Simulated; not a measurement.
**Checking a converged run of NiCl2**

The cell (6 atoms) is NiCl2 in the coordinates of a database entry, unrelaxed (space group R-3m, primitive cell doubled). Forces or pressure are large there, so the entry is far from the computed equilibrium and may be faulty or of a sample under other conditions. Source: COD entry 9009132, which need not be the ambient phase.

Level of theory: DFT, r2SCAN, PAW, plane waves, scalar-relativistic in a development build ahead of 0.2.0.

```yaml
crystal:
  lattice:
    - [3.54300086, 2.0455525, 11.55666]
    - [-1.77150043, 1.02277625, 5.77833]
    - [0.0, -2.0455525, 5.77833]
  atoms:
    - { symbol: Ni, position: [0.0, 0.0, 0.0], spin: 2.0 }
    - { symbol: Ni, position: [0.5, 0.0, 0.0], spin: 2.0 }
    - { symbol: Cl, position: [0.125, 0.25, 0.25] }
    - { symbol: Cl, position: [0.625, 0.25, 0.25] }
    - { symbol: Cl, position: [0.375, 0.75, 0.75] }
    - { symbol: Cl, position: [0.875, 0.75, 0.75] }
magnetization:
  spin_polarized: true
hamiltonian:
  xc: r2scan
  pseudopotentials: { kind: paw }
basis:
  ecutwfc: 500
kpoints:
  mp_grid: { grid: [3, 6, 6] }
scf:
  occupations: { method: fermi_dirac, width: 0.02 }
  lower_state_search: "off"
output:
  forces: true
  stress: true
```

Command:
```sh
dft run input.yaml --threads 2 --pin off --max-ram 5120MiB --backend cpu --events-out ev --progress --plain --runs-dir out
```

Time: 20 s on 2 threads of Intel(R) Xeon(R) 6975P-C (Granite Rapids) (shared host), peak memory 0.88 GiB.

The end of the output:

```
SCF converged after 16 iterations
Magnetization: 4.0000 μB (34.0000 up, 30.0000 down)
Absolute magnetization: 4.1542 μB (∫|ρ↑−ρ↓|, with the PAW one-centre terms)
Spin contamination: 0.0070 ħ² per cell (⟨S²⟩ above its minimum at these occupations)
Per-site moments (μB) at R_I (Å): [(1.6338, 1.0329), (1.6338, 1.0329), (0.1619, 1.0329), (0.1619, 1.0329), (0.1619, 1.0329), (0.1619, 1.0329)]
Free energy (F): -16030.633972 eV
Harris-Foulkes:  -16030.633972 eV  (|F-HF|=1.23e-7)
Internal energy: -16030.633972 eV  (E = F + TS)
E sigma→0 (E₀):  -16030.633972 eV
Fermi energy:    5.090953 eV
--- Forces (eV/Å), atoms counted from 1 ---
  atom   1  Ni    -0.00000000     0.00000000     0.00000000
  atom   2  Ni     0.00000000     0.00000000     0.00000000
  atom   3  Cl     0.00000208     0.00000120     1.25048130
  atom   4  Cl     0.00000208     0.00000120     1.25048130
  atom   5  Cl    -0.00000208    -0.00000120    -1.25048130
  atom   6  Cl    -0.00000208    -0.00000120    -1.25048130
--- Stress (GPa, compression-positive) ---
       -5.411852      -0.000001      -0.000027
       -0.000001      -5.411851      -0.000016
        0.000024       0.000014      -7.027835
  P = ⅓ Tr σ = -5.9505 GPa (-59.505 kbar)
```

A semilocal functional without U tends to delocalise d and f electrons, and can give a metal where the real compound is an insulator. Gaps of semilocal functionals run low against measured ones.

Site moments are taken inside atomic spheres and don't add up to the total.

**Question.** Has the SCF ended in the lowest solution? If not, by how much is it too high?

**Answer.** None of the other runs went lower. It is the lowest of 3 states reached by 12 converged runs, and the next lies 4.4 meV/atom higher (antiferromagnetic, site moments Ni1 1.64, Ni2 -1.64 μB, total 0.00 μB per cell, a gap of 2.27 eV on the k-mesh). That doesn't prove a ground state. States within about 5 meV/atom are too close for this mesh, smearing and search to settle their order. This multiple of the primitive cell fits some opposed orders; other multiples fit others. Orders that need a larger cell or non-collinear spins weren't tried.
